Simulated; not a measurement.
Runs of the program on MgTe. It takes space group Fm-3m (No. 225, cubic). Conventional cell: a = 5.945 Å, b = 5.945 Å, c = 5.945 Å, α = 90.00°, β = 90.00°, γ = 90.00°. Te (site symmetry m-3m) has 6 Mg at 2.97 Å as nearest neighbours. Mg (site symmetry m-3m) has 6 Te at 2.97 Å as nearest neighbours. The cell comes from a database or a generator and needn't be the stable form of this composition.

| share of exact exchange | gap on the mesh (eV) | pressure (GPa) |
| --- | --- | --- |
| 0.4 | 1.53 | -0.6 |
| 0.15 | (b) | 0.5 |
| 0.05 | (a) | 0.9 |
| 0.25 | 1.09 | 0.0 |
| 0.3 | (c) | -0.2 |

Alike in all rows: task single point; level HSE06 form with a typed share of exact exchange; potentials or basis built-in PAW; no spin polarisation; cell as given; k mesh 4 × 4 × 4; cutoff (eV) 420; smearing fermi-dirac 0.05 eV; the mesh is coarse, so values aren't converged.

Problem. Estimate the missing entries.

Solution. (a) 0.55; (b) 0.82; (c) 1.23.

Caveats: all runs use coarse meshes; spin-orbit coupling is left out, which moves the levels of the heavy elements; the PAW data sets come from PBE, with cores solved anew for the run's functional, which leaves a small shift of forces and pressure; the thresholds are loose for stress.

A k mesh can miss the band edges, and the runs leave out spin-orbit coupling on Te.

Timing: 5 timed runs behind this (inputs of 2 atoms) took 5.5 to 9.8 s of wall time each (median 9 s), on 2 threads of Intel Xeon 6975P-C (Granite Rapids) or Intel Xeon Platinum 8223CL (Skylake/Cascade Lake). Launch command: `dft run input.yaml --threads 2 --pin off --max-ram 5632MiB --backend cpu --events-out ev --progress --plain --runs-dir out`. The hosts were shared, and the program was a development build.
